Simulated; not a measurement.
# Random displacements in SiO2

These are results of an electronic-structure code, DFT LDA, scalar-relativistic, plane waves, PAW, not measurements. The runs took a 420 eV cutoff, a Γ-centred 8×8×8 mesh and Gaussian smearing (0.05 eV). No spin polarisation. Energies are free energies at this smearing, counted from the undisturbed cell; pressure is positive in compression.

The starting cell (as given, not relaxed at this level; this form isn't the usual structure):

```yaml
crystal:
  lattice:
    - [-2.37405, 2.37405, 3.74400]
    - [2.37405, -2.37405, 3.74400]
    - [2.37405, 2.37405, -3.74400]
  atoms:
    - { symbol: Si, position: [0.00000, 0.00000, 0.00000] }
    - { symbol: Si, position: [0.75000, 0.25000, 0.50000] }
    - { symbol: O, position: [0.99838, 0.62500, 0.87338] }
    - { symbol: O, position: [0.37500, 0.24838, 0.37338] }
    - { symbol: O, position: [0.75162, 0.12500, 0.12662] }
    - { symbol: O, position: [0.87500, 0.00162, 0.62662] }
```

The atoms are displaced (Å, in the unstrained cell):

```csv
atom,ux,uy,uz
Si1,-0.245,-0.104,0.390
Si2,0.212,0.238,-0.160
O3,0.229,-0.184,-0.032
O4,0.293,0.118,-0.050
O5,0.164,-0.023,-0.044
O6,-0.653,-0.045,-0.104
```

The cell is not strained.

Question: What are the energy change, the stress and the forces?

Answer: ΔE = 1231.7 meV/atom; stress (xx, yy, zz, yz, xz, xy; compression positive) (-26.25, -5.62, -12.85, -4.31, 7.15, -3.31) GPa; gap on the mesh 0.13 eV.
```
atom Fx (eV/Å) Fy Fz
 Si1       4.46   5.43  -5.17
 Si2      -3.21  -5.25   3.63
  O3      -0.87   2.42  -0.59
  O4      -3.45  -1.47  -0.55
  O5       0.08   0.53   0.40
  O6       3.00  -1.65   2.28
```

Cost: 1 run of about 0.5 core-minutes, on Intel Xeon 6975P-C (Granite Rapids) (shared hosts).